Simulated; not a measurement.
**K3YV2O8, one structure, two calculations**

Cell: a measured structure from the Crystallography Open Database (COD) whose atoms were relaxed with PBE, the cell held.

```cif
data_K3YV2O8
_symmetry_space_group_name_H-M 'P-3m1'
_symmetry_Int_Tables_number 164
_cell_length_a 5.8889
_cell_length_b 5.8889
_cell_length_c 7.6295
_cell_angle_alpha 90.000
_cell_angle_beta 90.000
_cell_angle_gamma 120.000
loop_
_atom_site_label
_atom_site_type_symbol
_atom_site_symmetry_multiplicity
_atom_site_Wyckoff_symbol
_atom_site_fract_x
_atom_site_fract_y
_atom_site_fract_z
K1 K 2 d 0.6667 0.3333 0.3127
K3 K 1 a 0.0000 0.0000 0.0000
Y Y 1 b 0.0000 0.0000 0.5000
V V 2 d 0.6667 0.3333 0.7608
O7 O 2 d 0.6667 0.3333 0.9779
O9 O 6 i 0.3474 0.1737 0.6797
```

One atom of each set is listed.

First run. All values are calculated (DFT, PBE, plane waves and PAW, scalar-relativistic, 420 eV cutoff, Γ-centred 5×5×3 k-points, Fermi–Dirac smearing 0.02 eV), not measured.

```tsv
site	V_zz (10²¹ V/m²)	η
K1	-0.47	0.00
K3	-1.37	0.00
Y	-4.28	0.00
V	-2.99	0.00
O7	0.15	0.00
O9	-1.85	0.78
```

Second run. The same atoms and settings, except that the cutoff is 550 eV.

(1) Given the first result, estimate the second.

## Answers

(1) 

| site | V_zz | η | change of V_zz |
| --- | --- | --- | --- |
| K1 | -0.47 | 0.00 | 0.00 |
| K3 | -1.37 | 0.00 | 0.00 |
| Y | -4.28 | 0.00 | 0.00 |
| V | -2.99 | 0.00 | 0.00 |
| O7 | 0.16 | 0.00 | +0.01 |
| O9 | -1.86 | 0.78 | -0.01 |

No V_zz moves by more than 0.01.

Without spin–orbit coupling (the program notes it for Y) the gradients can shift by some per cent, and by up to a factor of two, as the program warns.

Cost: of two timed runs behind this (inputs of 14 atoms), the shorter took 17 s of wall time and the longer 37 s, on one thread of Intel Xeon 6975P-C (Granite Rapids). Launch command: `dft run input.yaml --threads 1 --pin off --max-ram 2560MiB --backend cpu --events-out ev --progress --plain --runs-dir out`. The hosts were shared, and the program was a development build.
